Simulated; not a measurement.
**Te: the effect of functional**

Te:

```xyz
3
Lattice="3.8203 -2.1482 0.0000 3.8203 2.1482 0.0000 -0.0943 0.0000 5.9761" Properties=species:S:1:pos:R:3 pbc="T T T"
Te    0.0000    0.0000    0.0000
Te    2.3324    0.0000    2.0248
Te    5.2139    0.0000    3.9513
```

This isn't the form of Te at room conditions, which is trigonal, of chains.

Alike in all runs:

```yaml
Program: an electronic-structure code
Task: band structure
Potentials_or_basis: all-electron LAPW, scalar-relativistic
Cutoff: 183 eV (chosen from the basis error)
Basis_error_allowed: 0.002 eV/atom
k_mesh: 7 × 7 × 5
Occupations: fermi-dirac, width 0.05 eV
Spin: no spin polarisation
```

| functional | pressure (GPa) | largest force (eV/Å) |
| --- | --- | --- |
| PBEsol | ? | ? |
| LDA | -2.8 | 0.06 |
| r2SCAN | 0.1 | 0.01 |

Problem. What does the run with functional PBEsol give?

Solution. Pressure -1.9 GPa; largest force 0.08 eV/Å.

Wall times with 3 atoms in the input: LDA band structure, 11 s; PBEsol band structure, 11 s; r2SCAN band structure, 15 s. They ran on 2 threads of Intel Xeon 6975P-C (Granite Rapids). Each time covers all that its run computed. The hosts were shared, and the program was a development build.
